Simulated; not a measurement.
What DFT gives for NaBi (P4/mmm)

The conventional cell has a = 3.396 Å, b = 3.396 Å, c = 4.826 Å, α = 90.00°, β = 90.00°, γ = 90.00°. Na (atom 1) is surrounded by 4 Na at 3.40 Å and 8 Bi at 3.40 Å. Around Bi (atom 2) lie 4 Bi at 3.40 Å and 8 Na at 3.40 Å.

The structure is one entry of a database and needn't be the stable phase. The program runs use the cell relaxed by PAW under their functional.

(1) What do its conduction electrons give? (PBEsol, all-electron LAPW, scalar-relativistic; a = 3.396, c = 4.826 Å; k mesh 10×10×8, fine mesh 16×16×12, Fermi-Dirac smearing of 0.050 eV, basis error target 1 meV/atom)

(2) How stiff is it? (PBEsol, all-electron LAPW, scalar-relativistic; a = 3.365, c = 4.895 Å; k mesh 12×12×10, strains of ±0.005, Fermi-Dirac smearing of 0.050 eV, basis error target 0.5 meV/atom)

(3) How does it vibrate? (PBEsol, all-electron LAPW, scalar-relativistic; a = 3.395, c = 4.836 Å; k mesh 10×10×8, Fermi-Dirac smearing of 0.100 eV, basis error target 0.5 meV/atom; q mesh 2×2×2)

Results:

(1) Fermi-surface sums: N(E_F) = 0.35 states/eV/atom, ħω_p (r.m.s. of x, y, z) = 6.9 eV, Fermi speed = 1.12×10⁶ m/s.

(2) Elastic moduli (Hill averages, relaxed ions; θ_D from sound speeds over directions): B = 32.6 GPa, G = 16.9 GPa, C11 = 82.9 GPa, C33 = 54.5 GPa, C44 = 11.5 GPa, ν = 0.279, θ_D = 166 K.

(3) Harmonic phonons by finite displacements (negative means unstable): highest mode = 169 cm⁻¹, lowest at X = 41.3 cm⁻¹, lowest at M = 31.4 cm⁻¹, lowest at Z = 33.2 cm⁻¹, lowest at R = 25.1 cm⁻¹, lowest at A = 44.5 cm⁻¹, lowest optical at Γ = 104 cm⁻¹, highest at Γ = 161 cm⁻¹.

Keep in mind: no spin-orbit coupling on heavy atoms; these sums move with the mesh, by several per cent and more for small sheets (Fermi surface); responses of metals move with mesh and smearing (moduli, phonons); the softest shear constant rests on one k mesh, and a soft shear can herald a distortion on cooling (moduli); elastic stability says nothing of phonons or of other phases (moduli).

Wall-clock times: PBEsol band structure (2 atoms), 4.4 min on one thread of Intel Xeon Platinum 8488C (Sapphire Rapids); PBEsol elastic-constant run (2 atoms), 7.2 min on one thread of Arm Neoverse V2; PBEsol phonon run, 60 min on one thread of Arm Neoverse V2. Launch command of the longest: `dft run input.yaml --threads 1 --pin off --max-ram 3072MiB --backend cpu --events-out ev --progress --plain --runs-dir out`. This isn't a like-for-like benchmark. The hosts were shared with other jobs. The program was a development build.
